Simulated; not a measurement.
PtRh:

```xyz
2
Lattice="1.3703 0.7911 4.4762 -1.3703 0.7911 4.4762 0.0000 -1.5822 4.4762" Properties=species:S:1:pos:R:3 pbc="T T T"
Pt    0.0000    0.0000    0.0000
Rh    0.0000    0.0000    6.7144
```

The cell comes from a database or a generator and needn't be the stable form of this composition.

```yaml
Program: an electronic-structure code
Task: relaxation of cell and atoms
Functional: HSEsol
Potentials_or_basis: built-in PAW
Cutoff: "420 eV (not typed: the program's choice for these potentials)"
k_mesh: 6 × 6 × 6
Occupations: fermi-dirac, width 0.05 eV
Spin: no spin polarisation
```

At the start: volume 14.56 Å³/atom.

Q: Where does the relaxation end?

A: It ends after 7 steps and the volume is 13.96 Å³/atom (-4.1 %); space group R-3m (No. 166, to 0.05 Å).

The path:
| step | energy change (eV) | largest force (eV/Å) | volume (Å³) |
| --- | --- | --- | --- |
| 1 | 0.0000 | 0.0000 | 29.11 |
| 2 | -0.0474 | 0.0000 | 28.05 |
| 3 | -0.0484 | 0.0000 | 27.89 |
| 4 | -0.0484 | 0.0000 | 27.91 |
| 5 | -0.0478 | 0.0000 | 27.91 |
| 6 | -0.0478 | 0.0000 | 27.91 |
| 7 | -0.0478 | 0.0000 | 27.91 |

Final structure:
```cif
data_structure
_symmetry_space_group_name_H-M 'P 1'
_symmetry_Int_Tables_number 1
_cell_length_a 4.6528
_cell_length_b 4.6528
_cell_length_c 4.6528
_cell_angle_alpha 33.891
_cell_angle_beta 33.891
_cell_angle_gamma 33.891
_cell_volume 27.91
loop_
_atom_site_label
_atom_site_type_symbol
_atom_site_fract_x
_atom_site_fract_y
_atom_site_fract_z
_atom_site_occupancy
Pt1 Pt 0.00000 0.00000 0.00000 1
Rh1 Rh 0.50000 0.50000 0.50000 1
```

Caveat: the k mesh is coarse (spacing up to 0.45 Å⁻¹), so the values aren't converged, least of all with exact exchange; the plane-wave basis is chosen anew once the cell has moved, so the energies of steps on either side of that aren't comparable; the PAW data sets come from PBE, with cores solved anew for the run's functional, which leaves a small shift of forces and pressure.

Cost: a run of the HSEsol cell relaxation behind this (2 atoms in its input) took 2.1 min on 2 threads of Arm Neoverse V2, with a peak memory of 1.3 GiB. The command was `dft run input.yaml --threads 2 --pin off --max-ram 5632MiB --backend cpu --events-out ev --progress --plain --runs-dir out`. The host was shared with other jobs. The program was a development build.
